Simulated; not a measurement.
Write a Python script for the Python package of the program (0.2.0) that makes a test of the smearing width of IrO2, space group I4_1/amd. Settings (first run): PBEsol, PAW, the default cutoff (420 eV here), 10×10×10 k-points, Methfessel-Paxton smearing of 0.25 eV. The script varies width (eV): 0.25, 0.15, 0.1, 0.05, 0.025.

```
Ir O
1.0
    -1.96262    1.96262    4.89029
     1.96262   -1.96262    4.89029
     1.96262    1.96262   -4.89029
Ir O
2 4
Direct
  0.00000 0.00000 0.00000
  0.75000 0.25000 0.50000
  0.95960 0.45960 0.50000
  0.20960 0.20960 0.00000
  0.54040 0.04040 0.50000
  0.79040 0.79040 0.00000
```

`iro2.py`
```python
"""Smearing width test for IrO2."""

from dataclasses import dataclass
import warnings

import dft
from ase import Atoms


@dataclass(frozen=True)
class Options:
    xc: str = "PBEsol"
    tolerance: float = 1e-05
    max_iterations: int = 200


opts = Options()

warnings.simplefilter("ignore", dft.DeckWarning)

atoms = Atoms(
    ["Ir", "Ir", "O", "O", "O", "O"],
    scaled_positions=[
        [0.0, 0.0, 0.0],
        [0.75, 0.25, 0.5],
        [0.959604, 0.459604, 0.5],
        [0.209604, 0.209604, 0.0],
        [0.540396, 0.040396, 0.5],
        [0.790396, 0.790396, 0.0],
    ],
    cell=[
        [-1.962624, 1.962624, 4.890292],
        [1.962624, -1.962624, 4.890292],
        [1.962624, 1.962624, -4.890292],
    ],
    pbc=True,
)
iro2 = dft.Crystal.from_ase(atoms)

calc = (
    iro2.calculation()
    .functional(opts.xc)
    .kpoints(10)
    .initial_density(normalization="cell")
    .scf(tolerance=opts.tolerance, max_iterations=opts.max_iterations)
)

rows = []
for value in [0.25, 0.15, 0.1, 0.05, 0.025]:
    report = calc.occupations("methfessel_paxton", width=value).run().report
    rows.append((value, report["free_energy_ev"] / len(report["lattice"]["sites"]), report["n_iterations"], report["n_kpoints"]))

print("  width (eV)   F/atom (eV)    iterations      k-points")
for row in rows:
    print(f"{str(row[0]):>12s}  {row[1]:12.5f}  {row[2]:12d}  {row[3]:12d}")

# differences from the last row
for row in rows[:-1]:
    shift = 1000 * (row[1] - rows[-1][1])
    print(f"{row[0]}: {shift:+.2f} meV/atom" + ("  (within 2 meV)" if abs(shift) < 2 else ""))
```

```console
$ python iro2.py
  width (eV)   F/atom (eV)    iterations      k-points
        0.25   -4305.76622             7           102
        0.15   -4305.76554             7           102
         0.1   -4305.76535             7           102
        0.05   -4305.76529             7           102
       0.025   -4305.76526             7           102
0.25: -0.96 meV/atom  (within 2 meV)
0.15: -0.27 meV/atom  (within 2 meV)
0.1: -0.09 meV/atom  (within 2 meV)
0.05: -0.02 meV/atom  (within 2 meV)
```

Going from 0.025 to 0.25 eV changes F by -1.0 meV an atom. This scheme is built to cancel the term in the square of the width, so the shifts stay small and are partly the mesh's error.

Notes:
- No spin polarisation was allowed.
- The narrowest width needs the finest mesh, so the last row is no converged reference.
- Spin-orbit coupling, which matters for elements this heavy, is left out.
- This cell is a computed structure, which may not be the phase found in nature.
- Finished in 64 s on 1 thread of Arm Neoverse V1, with other jobs on the host, peak memory 0.5 GiB.
